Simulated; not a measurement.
## Notes on LaMg3

```yaml
crystal:
  lattice:
    - [0.00000, 3.71160, 3.71160]
    - [3.71160, 0.00000, 3.71160]
    - [3.71160, 3.71160, 0.00000]
  atoms:
    - { symbol: Mg, position: [0.50000, 0.50000, 0.50000] }
    - { symbol: La, position: [0.00000, 0.00000, 0.00000] }
    - { symbol: Mg, position: [0.25000, 0.25000, 0.25000] }
    - { symbol: Mg, position: [0.75000, 0.75000, 0.75000] }
```

Single point with PBE, no spin polarisation. Cutoff 420 eV, PAW datasets, 8×8×8 Γ-centred k mesh, fermi-dirac filling (width 0.1 eV).

Give the Bader charges.

Bader charges in e: La +0.33, Mg -0.51 to +0.69. In the mean La gives up most and Mg takes most.

What does the stress say?

The pressure is 1.4 GPa (compression positive), so with the atoms held at these fractions the cell would first expand.

Metal or insulator?

It is a metal, with about 2.5 states/eV a cell as the mean within 0.25 eV of the Fermi level.

Describe some of the short contacts.

La–Mg at 3.21 Å: least valence density 0.10 e/Å³ and ELF 0.21 there. Mg–Mg at 3.21 Å: least valence density 0.10 e/Å³ and ELF 0.55 there. These are pseudo-fields; inside the PAW spheres they differ from the all-electron ones.

Origin: a database entry at a rescaled volume. Caveats: f levels without a U or exact exchange are poorly placed.

Cost: the run behind this (4 atoms in its input) took 33 s of wall time on one thread (processor not recorded). The program was a development build.
